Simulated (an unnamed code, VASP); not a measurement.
This is a calculation of HfO2 for VASP 6.6.1.

INCAR

```
SYSTEM = HfO2
ALGO = Fast
EDIFF = 1E-7
EDIFFG = -0.02
ENCUT = 600
GGA = RP
IBRION = 2
ISIF = 3
ISMEAR = -1
IVDW = 12
LASPH = .True.
LCHARG = .False.
LREAL = .False.
LWAVE = .False.
NELM = 100
NSW = 40
PREC = Accurate
SIGMA = 0.05
```

KPOINTS

```
k-points
0
Gamma
  6 6 8
  0 0 0
```

File POSCAR:

```
HfO2
1.0
    4.8135329900      0.0000000000      0.0000000000
    0.0000000000      4.8135329900      0.0000000000
    0.0000000000      0.0000000000      3.2054154100
Hf O
2 4
Direct
    0.5000000000      0.5000000000      0.5000000000
    0.0000000000      0.0000000000      0.0000000000
    0.8050448800      0.1949551200      0.5000000000
    0.6949551200      0.6949551200      0.0000000000
    0.3050448800      0.3050448800      0.0000000000
    0.1949551200      0.8050448800      0.5000000000
```

Potentials or basis: VASP PAW PBE potentials, release 64 (Hf_pv, O).

Launch:

```console
$ cat potpaw_PBE.64/Hf_pv/POTCAR potpaw_PBE.64/O/POTCAR > POTCAR
$ mpirun -np 1 vasp_std > vasp.out
```

Question: Set up the same calculation for the unnamed code. Potentials there: unnamed-code PAW.

Answer: As run (the cutoff follows the program's own potentials):

File input.yaml:

```yaml
crystal:
  lattice:
    - [4.81353299, 0.0, 0.0]
    - [0.0, 4.81353299, 0.0]
    - [0.0, 0.0, 3.20541541]
  atoms:
    - { symbol: Hf, position: [0.5, 0.5, 0.5] }
    - { symbol: Hf, position: [0.0, 0.0, 0.0] }
    - { symbol: O, position: [0.80504488, 0.19495512, 0.5] }
    - { symbol: O, position: [0.69495512, 0.69495512, 0.0] }
    - { symbol: O, position: [0.30504488, 0.30504488, 0.0] }
    - { symbol: O, position: [0.19495512, 0.80504488, 0.5] }
hamiltonian:
  xc: rpbe
  pseudopotentials: { kind: paw }
  dispersion: d3bj
kpoints:
  mp_grid: { grid: [6, 6, 8] }
scf:
  occupations: { method: fermi_dirac, width: 0.05 }
output:
  forces: true
  stress: true
  eigenvalues: true
relax:
  f_tol: 0.01
  max_steps: 40
  cell: { stress_tol: 0.05 }
```

Potentials or basis: unnamed-code PAW.

Run with:

```sh
$ dft run input.yaml --threads 2 --pin off --max-ram 5632MiB --backend cpu --events-out ev --progress --plain --runs-dir out
```

Both were run:

|  | VASP | unnamed code | unnamed code less VASP |
| --- | --- | --- | --- |
| gap on the k mesh at the Fermi level, each at its own relaxed structure (eV) | 4.20 | 4.21 | +0.007 |
| relaxed volume (Å³/atom) | 11.97 | 12.14 | +0.166 |
| relaxed cell length with the largest relative difference (Å) | 4.740 | 4.763 | +0.0224 |
| energy change over the relaxation (meV/atom) | -10 | -4 | +6.5 |

The two sets of potentials don't hold the same shells in valence.

Caveats: spin-orbit coupling is left out, which moves the levels of the heavy elements; the PAW data sets were made with another functional, which shifts forces and pressure a little (VASP); the plane-wave basis is chosen anew once the cell has moved, so the energies of steps on either side of that aren't comparable (unnamed code); the pressure holds a Pulay correction of +0.6 GPa for the finite cutoff (unnamed code); the PAW data sets come from PBE, with cores solved anew for the run's functional, which leaves a small shift of forces and pressure (unnamed code). A k mesh can miss the band edges.

Time and hardware:

- unnamed code: 32 s of wall time on 2 threads of an Arm Neoverse V2, started by `dft run input.yaml --threads 2 --pin off --max-ram 5632MiB --backend cpu --events-out ev --progress --plain --runs-dir out`.

Each time is that of a single run on a shared host, so it is rough. The unnamed code's time covers its whole relaxation, of 7 steps. The unnamed code was a development build. These times show the scale of the cost.
